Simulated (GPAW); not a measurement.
Crystal: PrBi.

```
CELL_PARAMETERS angstrom
4.01042 0.00000 0.00000
0.00000 4.01042 0.00000
0.00000 0.00000 4.01042
ATOMIC_POSITIONS crystal
Bi 0.00000 0.00000 0.00000
Pr 0.50000 0.50000 0.50000
```

Measurements of this composition are mostly on another form, of space group No. 225.

Base run:

- Program: GPAW 26.7.0
- Functional: PBE
- Potentials or basis: GPAW PAW data sets (gpaw-data 1.2.1)
- Cutoff: 800 eV
- Basis: pw
- k mesh: 7 × 7 × 7
- Occupations: gaussian, width 0.1 eV
- Spin: collinear spin, ferromagnetic start
- Starting moments: [0.0, 2.0] μB

Its results: band gap on the k mesh none (metal or under the smearing width); pressure -1.2 GPa; net moment 2.45 μB per cell; site moments Bi -0.05; Pr +2.15 μB.

Problem. The run is repeated on the same cell with these changes: functional from PBE to LDA; potentials or basis from GPAW PAW data sets (gpaw-data 1.2.1) to the program's PAW data sets (release 1.2.1) made for this functional. What comes out?

Solution. Band gap on the k mesh none (metal or under the smearing width); pressure -5.3 GPa; net moment 2.38 μB per cell; site moments Bi -0.04; Pr +2.15 μB.

Caveats: one-centre terms of the f shell are cut off; the magnetic or orbital state may not be the lowest; spin-orbit coupling is left out, which moves the levels of the heavy elements; without U or exact exchange the f levels are misplaced, which can close gaps and shift moments and volumes.

Wall time of the runs with 2 atoms in the input: LDA single point, 2 min; PBE single point, 2.1 min. They ran on one thread of Arm Neoverse V2. This isn't a like-for-like benchmark. The hosts were shared with other jobs, which can slow a run.
